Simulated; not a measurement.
## PtS2: the effect of target pressure

The system is PtS2.

```
Pt S
1.0
     3.54320    0.00000    0.00000
    -1.77160    3.06850    0.00000
     0.00000    0.00000    5.03880
Pt S
1 2
Cartesian
  0.0000 0.0000 0.0000
  1.7716 1.0228 3.8950
  0.0000 2.0457 1.1438
```

Alike in all runs:

* Program: an electronic-structure code
* Task: relaxation of cell and atoms
* Functional: PBEsol
* Potentials or basis: all-electron LAPW, scalar-relativistic
* Basis error allowed: 0.002 eV/atom
* k mesh: 9 × 9 × 5
* Occupations: fermi-dirac, width 0.05 eV
* Spin: no spin polarisation

Each run relaxes the cell or the atoms first.

Problem. One run gave: relaxed volume 17.58 Å³/atom. Which target pressure did it use?
A. 10 GPa
B. 30 GPa
C. 0 GPa
D. 5 GPa
E. 20 GPa

Solution. C.

| target pressure | relaxed volume (Å³/atom) |
| --- | --- |
| 0 GPa | 17.58 |
| 5 GPa | 15.94 |
| 10 GPa | 15.23 |
| 20 GPa | 14.28 |
| 30 GPa | 13.62 |

Caveats: the volume moved by over 15 % (some runs).

Run times: 5 timed runs behind this (PBEsol cell relaxation; inputs of 3 atoms) took 57 to 95 s of wall time each (median 81 s), on 2 threads of Arm Neoverse V2. The hosts were shared, so the times are rough. The program was a development build.
